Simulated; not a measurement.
Will it converge? C

System: C, an experimental structure (space group Fd-3m); the cell holds 2 atoms. Source: COD entry 2300702; the sample's temperature and pressure aren't taken into account, and it need not be the stable phase.

```yaml
crystal:
  lattice:
    - [0.00000, 1.78332, 1.78332]
    - [1.78332, 0.00000, 1.78332]
    - [1.78332, 1.78332, 0.00000]
  atoms:
    - { symbol: C, position: [0.75000, 0.75000, 0.75000] }
    - { symbol: C, position: [0.50000, 0.50000, 0.50000] }
```

Site labels below count the atoms in this order, from 1.

The calculation used a development build ahead of 0.2.0, DFT, PBE, PAW, plane waves, scalar-relativistic.

```yaml
Plane-wave_cutoff: 420 eV
k-point_mesh: 14×14×14 (Γ-centred)
Occupations: Fermi–Dirac smearing, 0.05 eV
Spin: off
```

The starting density is a sum of atomic densities corrected by a trained network, so it is already close to self-consistency.

Gaps of semilocal functionals run low against measured ones.

Default run: converged in 6 iterations, with a gap of 4.14 eV on the k-mesh. The search for lower states is off, and runs that name a mixer don't switch to direct minimisation.

(1) Change to Broyden, β 1.2, history 8 (limit 50 iterations). Does it converge, and to what?

(2) Outcome with linear mixing, β 0.4, Kerker (limit 50 iterations)?

(3) What happens with MSR1 mixing, preconditioner none (limit 50 iterations)?

(4) Rank these settings by the iterations they needed, fewest first.
A. MSR1 mixing, preconditioner Resta
B. direct minimisation
C. linear mixing, β 0.4, Kerker
D. iteration limit 12

Results:

(1) Input refused. invalid value for `scf.mixing.beta`: must be finite and in (0, 1]; got 1.2

(2) Converged in 10 iterations: the same free energy.

(3) Converged in 6 iterations: the same free energy.

(4) B (4), D (5), A (6), C (10).

Timing: 6 of the runs behind this (inputs of 2 atoms) needed 1.9 to 3.5 s of wall time each (median 2.8 s), on 2 threads of Intel Xeon at 2.5 GHz (Skylake/Cascade Lake). Launch command: `dft run input.yaml --threads 2 --pin off --max-ram 5120MiB --backend cpu --events-out ev --progress --plain --runs-dir out`. The hosts were shared, so the times are rough.
